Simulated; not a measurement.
**Magnesium, hcp under LDA: how the Gaussian smearing moves the result**

How small must the Gaussian smearing width be for energy and pressure to settle? The geometry was relaxed under LDA beforehand and stays fixed; 7 values are run, from 0.01 to 1.0 eV. Wanted are the values from which on the energy stays within 10 and 1 meV/atom, and the pressure within 0.5 GPa, of the narrowest run. Within the series other settings stay. Spin polarisation is left out.

Method: DFT LDA, plane waves with PAW, scalar-relativistic.

**What is known from experiment.**

Magnesium, hexagonal close-packed (P6₃/mmc)

Q: What is the spacing of the hexagonal planes?
A: STEM fringes in the Mg layers of a Mg/Co multilayer give c/2 = 0.26 ± 0.01 nm, matching bulk Mg [3]. This agrees with the hexagonal close-packed structure but is too coarse to test a computed c.

Q: How stiff is it?
A: Nanoindentation of a diamond-polished polycrystal gives a Young modulus of 38 ± 2 GPa [2], below the usual 45 GPa or so.

Q: How well does it conduct?
A: At room temperature, a film on glass has a resistivity of 5.69 ± 0.06 μΩ cm, above the usual 4.4 μΩ cm or so, probably because of surface oxide or impurities [1]. Phonons and defects supply all of this, so a static, perfect crystal would show none.

Q: What do core-level spectra show?
A: XPS of an argon-sputtered film puts Mg 2p at 48.7 eV [6], a doubtful value about 1 eV below the usual one. In ball-milled Mg(B₃H₈)₂–MgH₂, a small, broad X-ray absorption peak near 1300 eV is assigned to metallic Mg at the surface [5].

Q: How does its deposition compare with sodium's?
A: In tetrahydrofuran, cyclic voltammetry places Mg deposition 0.57 V above that of Na [4], which is not a difference of standard potentials.

Sources

[1] "The highly tunable Mg-Ni-H switchable mirror system" (2005, arXiv:cond-mat/0503147)
[2] "Enhancing Magnesium Bioactivity for Biomedical Applications: Effects of Laser Texturing and Sandblasting on Surface Properties" (2024, doi:10.3390/ma17204978)
[3] "Investigation of the thermal stability of Mg/Co periodic multilayers for EUV applications" (2011, arXiv:1112.1292)
[4] "Magnesium-Sodium Hybrid Battery With High Voltage, Capacity and Cyclability" (2018, doi:10.3389/fchem.2018.00611)
[5] "Thermal Conversion of Unsolvated Mg(B3H8)2 to BH4– in the Presence of MgH2" (2021, doi:10.1021/acsaem.1c00159)
[6] "Destabilized Passivation Layer on Magnesium-Based Intermetallics as Potential Anode Active Materials for Magnesium Ion Batteries" (2019, doi:10.3389/fchem.2019.00007)

The runs below aren't set against these values.

### 1 The starting structure

Symmetry: P6_3/mmc, No. 194, hexagonal system. Conventional cell: a = 3.133 Å, b = 3.133 Å, c = 5.085 Å, α = 90.00°, β = 90.00°, γ = 120.00°. Mg (site symmetry -6m2) is surrounded by 12 Mg at 3.12 to 3.13 Å.

Structure file:

```xyz
2
Lattice="3.1325 0.0000 0.0000 -1.5663 2.7128 0.0000 0.0000 0.0000 5.0849" Properties=species:S:1:pos:R:3 pbc="T T T"
Mg    0.0000    1.8086    1.2712
Mg    1.5663    0.9043    3.8137
```

### 2 With a width of 0.01 eV

The run at 0.01 eV.

input.yaml reads:

```yaml
crystal:
  lattice:
    - [3.1325008903, 0.0, 0.0]
    - [-1.5662504451, 2.7128253484, 0.0]
    - [0.0, 0.0, 5.0848940941]
  atoms:
    - { symbol: Mg, position: [0.3333333333, 0.6666666667, 0.25] }
    - { symbol: Mg, position: [0.6666666667, 0.3333333333, 0.75] }
hamiltonian:
  xc: lda
  pseudopotentials:
    kind: paw
    paw:
      Mg: "pseudopotentials/Mg.paw"
basis:
  ecutwfc: 420
  fft_grid_basis: typed
kpoints:
  mp_grid: { grid: [12, 12, 6], shift: [0, 0, 0] }
magnetization:
  spin_polarized: false
scf:
  occupations: { method: gaussian, width: 0.01 }
  lower_state_search: "off"
output:
  stress: true
```

Launch:

```console
> dft run input.yaml --threads 2 --pin off --max-ram 5120MiB --backend cpu --events-out ev --progress --plain --runs-dir out
```

What it wrote, shortened:

```text
Warning: <dir> the record states the generating functional pbe (its physics header spells it `PBE`), which answers neither for hamiltonian.xc's functional nor for the lda family's — results may be inconsistent (PPs are generated against a specific XC)
Warning: RAYON_NUM_THREADS=2 ignored (pool sized by the plan → 2); use --threads N
[...]
Pseudopotentials: kind: paw
Pseudopotential: Mg, paw, valence charge 10, recommended cutoff 420 eV (normal), <dir>
Functional definition: SPW92
[...]
Crystal: 2 atoms, lattice volume = 43.211 Å³
Basis set: ecut = 420 eV, 833 PW (Γ)
Bands: 14, of which v1, the nominal top of the filled ones, is band 10 counted from 1 (9 counted from 0)
Symmetry: 24 space group operations
Space group: P63/mmc (ITA 194), of the structure as read, at distance tolerance 3.5e-5 Å
k-points: 76 of 864
[...]
SCF iter   1: F=—  HF=-3803.214634 eV  |F-HF|=—  |Δ(HF+E_count)|=         —  Δρ=6.51e-3  dr2=6.65e-3  ethr=1.77e-3  ⟨swp⟩=6.0  Hψ=5789  notcnv=0
[...]
SCF iter   6: F=-3803.206570 eV  HF=-3803.206570 eV  |F-HF|=0.00e0  |Δ(HF+E_count)|=  9.69e-11  Δρ=8.96e-8  dr2=2.18e-12  ethr=3.89e-12  ⟨swp⟩=1.2  Hψ=3201  notcnv=0
[...]
SCF converged after 6 iterations
Free energy (F): -3803.206570 eV
[...]
E sigma→0 (E₀):  -3803.206530 eV
Entropy (-TS):   -0.000082 eV (-0.041 meV/atom)
Fermi energy:    5.869865 eV
[...]
--- Stress (GPa, compression-positive) ---
        0.568279       0.000000       0.000000
       -0.000000       0.568279       0.000000
        0.000000       0.000000      -1.125808
  P = ⅓ Tr σ = 0.0036 GPa (0.036 kbar)
```

Run time: 1.2 s. Hardware: 2 threads of Arm Neoverse V1, shared host; peak memory 0.29 GiB.

### 3 With a width of 0.03 eV

The run at 0.03 eV.

input.yaml: that of step 2 with these lines changed.

```diff
@@ -22,3 +22,3 @@
 scf:
-  occupations: { method: gaussian, width: 0.01 }
+  occupations: { method: gaussian, width: 0.03 }
   lower_state_search: "off"
```

Launch:

```console
> dft run input.yaml --threads 2 --pin off --max-ram 5120MiB --backend cpu --events-out ev --progress --plain --runs-dir out
```

What it wrote, shortened:

```text
Warning: <dir> the record states the generating functional pbe (its physics header spells it `PBE`), which answers neither for hamiltonian.xc's functional nor for the lda family's — results may be inconsistent (PPs are generated against a specific XC)
Warning: RAYON_NUM_THREADS=2 ignored (pool sized by the plan → 2); use --threads N
[...]
[... 3 set-up lines as earlier in the session ...]
[...]
Crystal: 2 atoms, lattice volume = 43.211 Å³
Basis set: ecut = 420 eV, 833 PW (Γ)
Bands: 14, of which v1, the nominal top of the filled ones, is band 10 counted from 1 (9 counted from 0)
[... 2 set-up lines as earlier in the session ...]
k-points: 76 of 864
[...]
SCF iter   1: F=—  HF=-3803.214996 eV  |F-HF|=—  |Δ(HF+E_count)|=         —  Δρ=6.50e-3  dr2=6.60e-3  ethr=1.77e-3  ⟨swp⟩=6.0  Hψ=5624  notcnv=0
[...]
SCF iter   6: F=-3803.206924 eV  HF=-3803.206924 eV  |F-HF|=2.06e-10  |Δ(HF+E_count)|=   1.04e-8  Δρ=5.86e-7  dr2=8.84e-11  ethr=3.66e-11  ⟨swp⟩=1.9  Hψ=3309  notcnv=0
[...]
SCF converged after 6 iterations
Free energy (F): -3803.206924 eV
[...]
E sigma→0 (E₀):  -3803.206477 eV
Entropy (-TS):   -0.000894 eV (-0.447 meV/atom)
Fermi energy:    5.876823 eV
[...]
--- Stress (GPa, compression-positive) ---
        0.444385      -0.000000       0.000000
       -0.000000       0.444385       0.000000
        0.000000       0.000000      -0.850787
  P = ⅓ Tr σ = 0.0127 GPa (0.127 kbar)
```

It took 1.2 s on 2 threads of Arm Neoverse V1, shared host; peak memory 0.29 GiB.

### 4 With a width of 0.1 eV

The run at 0.1 eV.

input.yaml: that of step 3 with these lines changed.

```diff
@@ -22,3 +22,3 @@
 scf:
-  occupations: { method: gaussian, width: 0.03 }
+  occupations: { method: gaussian, width: 0.1 }
   lower_state_search: "off"
```

Launch:

```console
> dft run input.yaml --threads 2 --pin off --max-ram 5120MiB --backend cpu --events-out ev --progress --plain --runs-dir out
```

What it wrote, shortened:

```text
Warning: <dir> the record states the generating functional pbe (its physics header spells it `PBE`), which answers neither for hamiltonian.xc's functional nor for the lda family's — results may be inconsistent (PPs are generated against a specific XC)
Warning: RAYON_NUM_THREADS=2 ignored (pool sized by the plan → 2); use --threads N
[...]
[... 3 set-up lines as earlier in the session ...]
[...]
Crystal: 2 atoms, lattice volume = 43.211 Å³
Basis set: ecut = 420 eV, 833 PW (Γ)
Bands: 14, of which v1, the nominal top of the filled ones, is band 10 counted from 1 (9 counted from 0)
[... 2 set-up lines as earlier in the session ...]
k-points: 76 of 864
[...]
SCF iter   1: F=—  HF=-3803.218885 eV  |F-HF|=—  |Δ(HF+E_count)|=         —  Δρ=6.49e-3  dr2=6.38e-3  ethr=1.77e-3  ⟨swp⟩=5.0  Hψ=5424  notcnv=0
[...]
SCF iter   6: F=-3803.210632 eV  HF=-3803.210632 eV  |F-HF|=3.05e-11  |Δ(HF+E_count)|=   4.42e-9  Δρ=2.28e-7  dr2=1.16e-11  ethr=1.51e-11  ⟨swp⟩=1.6  Hψ=3255  notcnv=0
[...]
SCF converged after 6 iterations
Free energy (F): -3803.210632 eV
[...]
E sigma→0 (E₀):  -3803.207412 eV
Entropy (-TS):   -0.006441 eV (-3.221 meV/atom)
Fermi energy:    5.897510 eV
[...]
--- Stress (GPa, compression-positive) ---
        0.270340       0.000000       0.000000
       -0.000000       0.270340       0.000000
        0.000000       0.000000      -0.466646
  P = ⅓ Tr σ = 0.0247 GPa (0.247 kbar)
```

Wall time 1.1 s (2 threads of Arm Neoverse V1, shared host); peak memory 0.29 GiB.

### 5 With a width of 0.2 eV

The run at 0.2 eV.

input.yaml: that of step 4 with these lines changed.

```diff
@@ -22,3 +22,3 @@
 scf:
-  occupations: { method: gaussian, width: 0.1 }
+  occupations: { method: gaussian, width: 0.2 }
   lower_state_search: "off"
```

Launch:

```console
> dft run input.yaml --threads 2 --pin off --max-ram 5120MiB --backend cpu --events-out ev --progress --plain --runs-dir out
```

What it wrote, shortened:

```text
Warning: <dir> the record states the generating functional pbe (its physics header spells it `PBE`), which answers neither for hamiltonian.xc's functional nor for the lda family's — results may be inconsistent (PPs are generated against a specific XC)
Warning: RAYON_NUM_THREADS=2 ignored (pool sized by the plan → 2); use --threads N
[...]
[... 3 set-up lines as earlier in the session ...]
[...]
Crystal: 2 atoms, lattice volume = 43.211 Å³
Basis set: ecut = 420 eV, 833 PW (Γ)
Bands: 14, of which v1, the nominal top of the filled ones, is band 10 counted from 1 (9 counted from 0)
[... 2 set-up lines as earlier in the session ...]
k-points: 76 of 864
[...]
SCF iter   1: F=—  HF=-3803.226000 eV  |F-HF|=—  |Δ(HF+E_count)|=         —  Δρ=6.48e-3  dr2=6.33e-3  ethr=1.77e-3  ⟨swp⟩=5.0  Hψ=5209  notcnv=0
[...]
SCF iter   6: F=-3803.217810 eV  HF=-3803.217810 eV  |F-HF|=1.23e-11  |Δ(HF+E_count)|=   3.46e-9  Δρ=1.49e-7  dr2=6.53e-12  ethr=1.27e-11  ⟨swp⟩=1.5  Hψ=3261  notcnv=0
[...]
SCF converged after 6 iterations
Free energy (F): -3803.217810 eV
[...]
E sigma→0 (E₀):  -3803.209602 eV
Entropy (-TS):   -0.016416 eV (-8.208 meV/atom)
Fermi energy:    5.930695 eV
[...]
--- Stress (GPa, compression-positive) ---
        0.245873       0.000000       0.000000
        0.000000       0.245873       0.000000
        0.000000       0.000000      -0.392626
  P = ⅓ Tr σ = 0.0330 GPa (0.330 kbar)
```

Wall time 1.1 s (2 threads of Arm Neoverse V1, shared host); peak memory 0.29 GiB.

### 6 With a width of 0.3 eV

The run at 0.3 eV.

input.yaml: that of step 5 with these lines changed.

```diff
@@ -22,3 +22,3 @@
 scf:
-  occupations: { method: gaussian, width: 0.2 }
+  occupations: { method: gaussian, width: 0.3 }
   lower_state_search: "off"
```

Launch:

```console
> dft run input.yaml --threads 2 --pin off --max-ram 5120MiB --backend cpu --events-out ev --progress --plain --runs-dir out
```

What it wrote, shortened:

```text
Warning: <dir> the record states the generating functional pbe (its physics header spells it `PBE`), which answers neither for hamiltonian.xc's functional nor for the lda family's — results may be inconsistent (PPs are generated against a specific XC)
Warning: RAYON_NUM_THREADS=2 ignored (pool sized by the plan → 2); use --threads N
[...]
[... 3 set-up lines as earlier in the session ...]
[...]
Crystal: 2 atoms, lattice volume = 43.211 Å³
Basis set: ecut = 420 eV, 833 PW (Γ)
Bands: 14, of which v1, the nominal top of the filled ones, is band 10 counted from 1 (9 counted from 0)
[... 2 set-up lines as earlier in the session ...]
k-points: 76 of 864
[...]
SCF iter   1: F=—  HF=-3803.235626 eV  |F-HF|=—  |Δ(HF+E_count)|=         —  Δρ=6.48e-3  dr2=6.30e-3  ethr=1.77e-3  ⟨swp⟩=5.0  Hψ=4970  notcnv=0
[...]
SCF iter   6: F=-3803.227643 eV  HF=-3803.227643 eV  |F-HF|=1.82e-11  |Δ(HF+E_count)|=   3.89e-9  Δρ=1.68e-7  dr2=9.32e-12  ethr=1.41e-11  ⟨swp⟩=1.6  Hψ=3276  notcnv=0
[...]
SCF converged after 6 iterations
Free energy (F): -3803.227643 eV
[...]
E sigma→0 (E₀):  -3803.210265 eV
Entropy (-TS):   -0.034757 eV (-17.378 meV/atom)
Fermi energy:    5.946501 eV
[...]
--- Stress (GPa, compression-positive) ---
        0.254095       0.000000       0.000000
       -0.000000       0.254095       0.000000
        0.000000       0.000000      -0.331046
  P = ⅓ Tr σ = 0.0590 GPa (0.590 kbar)
```

It took 1.1 s on 2 threads of Arm Neoverse V1, shared host; peak memory 0.29 GiB.

### 7 With a width of 0.6 eV

The run at 0.6 eV.

input.yaml: that of step 6 with these lines changed.

```diff
@@ -22,3 +22,3 @@
 scf:
-  occupations: { method: gaussian, width: 0.3 }
+  occupations: { method: gaussian, width: 0.6 }
   lower_state_search: "off"
```

Launch:

```console
> dft run input.yaml --threads 2 --pin off --max-ram 5120MiB --backend cpu --events-out ev --progress --plain --runs-dir out
```

What it wrote, shortened:

```text
Warning: <dir> the record states the generating functional pbe (its physics header spells it `PBE`), which answers neither for hamiltonian.xc's functional nor for the lda family's — results may be inconsistent (PPs are generated against a specific XC)
Warning: RAYON_NUM_THREADS=2 ignored (pool sized by the plan → 2); use --threads N
[...]
[... 3 set-up lines as earlier in the session ...]
[...]
Crystal: 2 atoms, lattice volume = 43.211 Å³
Basis set: ecut = 420 eV, 833 PW (Γ)
Bands: 14, of which v1, the nominal top of the filled ones, is band 10 counted from 1 (9 counted from 0)
[... 2 set-up lines as earlier in the session ...]
k-points: 76 of 864
[...]
SCF iter   1: F=—  HF=-3803.288022 eV  |F-HF|=—  |Δ(HF+E_count)|=         —  Δρ=6.49e-3  dr2=6.26e-3  ethr=1.77e-3  ⟨swp⟩=5.0  Hψ=4918  notcnv=0
[...]
SCF iter   6: F=-3803.280067 eV  HF=-3803.280067 eV  |F-HF|=1.77e-11  |Δ(HF+E_count)|=   4.04e-9  Δρ=1.75e-7  dr2=1.01e-11  ethr=1.44e-11  ⟨swp⟩=1.6  Hψ=3281  notcnv=0
[...]
SCF converged after 6 iterations
Free energy (F): -3803.280067 eV
[...]
E sigma→0 (E₀):  -3803.208830 eV
Entropy (-TS):   -0.142474 eV (-71.237 meV/atom)
Fermi energy:    5.958844 eV
[...]
--- Stress (GPa, compression-positive) ---
        0.298884       0.000000       0.000000
        0.000000       0.298884       0.000000
        0.000000       0.000000       0.048388
  P = ⅓ Tr σ = 0.2154 GPa (2.154 kbar)
```

It took 1.1 s on 2 threads of Arm Neoverse V1, shared host; peak memory 0.29 GiB.

### 8 With a width of 1.0 eV

The run at 1.0 eV.

input.yaml: that of step 7 with these lines changed.

```diff
@@ -22,3 +22,3 @@
 scf:
-  occupations: { method: gaussian, width: 0.6 }
+  occupations: { method: gaussian, width: 1.0 }
   lower_state_search: "off"
```

Launch:

```console
> dft run input.yaml --threads 2 --pin off --max-ram 5120MiB --backend cpu --events-out ev --progress --plain --runs-dir out
```

What it wrote, shortened:

```text
Warning: <dir> the record states the generating functional pbe (its physics header spells it `PBE`), which answers neither for hamiltonian.xc's functional nor for the lda family's — results may be inconsistent (PPs are generated against a specific XC)
Warning: RAYON_NUM_THREADS=2 ignored (pool sized by the plan → 2); use --threads N
band count auto-derived: 15 (N_el = 20.0; filled up to band 10; 14 by the electrons, moments and atoms)
[...]
[... 3 set-up lines as earlier in the session ...]
[...]
Crystal: 2 atoms, lattice volume = 43.211 Å³
Basis set: ecut = 420 eV, 833 PW (Γ)
Bands: 15, of which v1, the nominal top of the filled ones, is band 10 counted from 1 (9 counted from 0)
[... 2 set-up lines as earlier in the session ...]
k-points: 76 of 864
[...]
SCF iter   1: F=—  HF=-3803.418317 eV  |F-HF|=—  |Δ(HF+E_count)|=         —  Δρ=6.51e-3  dr2=6.24e-3  ethr=1.77e-3  ⟨swp⟩=4.9  Hψ=5184  notcnv=0
[...]
SCF iter   6: F=-3803.410220 eV  HF=-3803.410220 eV  |F-HF|=9.55e-12  |Δ(HF+E_count)|=   3.90e-9  Δρ=1.30e-7  dr2=5.76e-12  ethr=1.37e-11  ⟨swp⟩=1.6  Hψ=3436  notcnv=0
[...]
SCF converged after 6 iterations
Free energy (F): -3803.410220 eV
[...]
E sigma→0 (E₀):  -3803.203730 eV
Entropy (-TS):   -0.412981 eV (-206.490 meV/atom)
Fermi energy:    5.947650 eV
[...]
--- Stress (GPa, compression-positive) ---
        0.576892      -0.000000       0.000000
       -0.000000       0.576892       0.000000
        0.000000       0.000000       0.544389
  P = ⅓ Tr σ = 0.5661 GPa (5.661 kbar)
```

Wall time 1.2 s (2 threads of Arm Neoverse V1, shared host); peak memory 0.29 GiB.

### 9 The series

Energies count from the run at 0.01 eV.

| smearing (eV) | F (meV/atom) | E(σ → 0) (meV/atom) | P (GPa) | SCF cycles | CPU time |
| --- | --- | --- | --- | --- | --- |
| 0.01 | 0.00 | 0.00 | 0.00 | 6 | 2.1 s |
| 0.03 | -0.18 | 0.03 | 0.01 | 6 | 2.1 s |
| 0.1 | -2.03 | -0.44 | 0.02 | 6 | 2 s |
| 0.2 | -5.62 | -1.54 | 0.03 | 6 | 2 s |
| 0.3 | -10.54 | -1.87 | 0.06 | 6 | 2 s |
| 0.6 | -36.75 | -1.15 | 0.22 | 6 | 2 s |
| 1.0 | -101.82 | 1.40 | 0.57 | 6 | 2.1 s |

### 10 Results

| quantity | value |
| --- | --- |
| E(σ → 0) stays within 10 meV/atom of 0.01 eV | up to 1.0 eV |
| E(σ → 0) stays within 1 meV/atom | up to 0.1 eV |
| pressure stays within 0.5 GPa | up to 0.6 eV |
| pressure at 0.01 eV | 0.00 GPa |
| energy of a separate run on a finer mesh (19×19×10) | +1.6 meV/atom from 0.01 eV |

In words: At 1.0 eV the energy differs by +1.4 meV/atom and the pressure by +0.6 GPa. Over the range F shifts by -101.8 meV/atom, while E(σ → 0) shifts by +1.4. In theory F falls as the square of the width under this scheme, but here the ratio is not steady: the mesh at narrow widths, or a density of states that varies over the wide ones, can both cause that. The mesh (12×12×6) is fixed, so the narrowest widths carry a k-point error of their own. The yardstick itself is unsettled by 1.6 meV/atom against the finer mesh, so the thresholds above hold only within this series, and wider smearing, which averages over more states, can land nearer the fine-mesh value than the narrowest does. The cell taken over is 7 % smaller than the measured one (23.24 Å³/atom, COD).
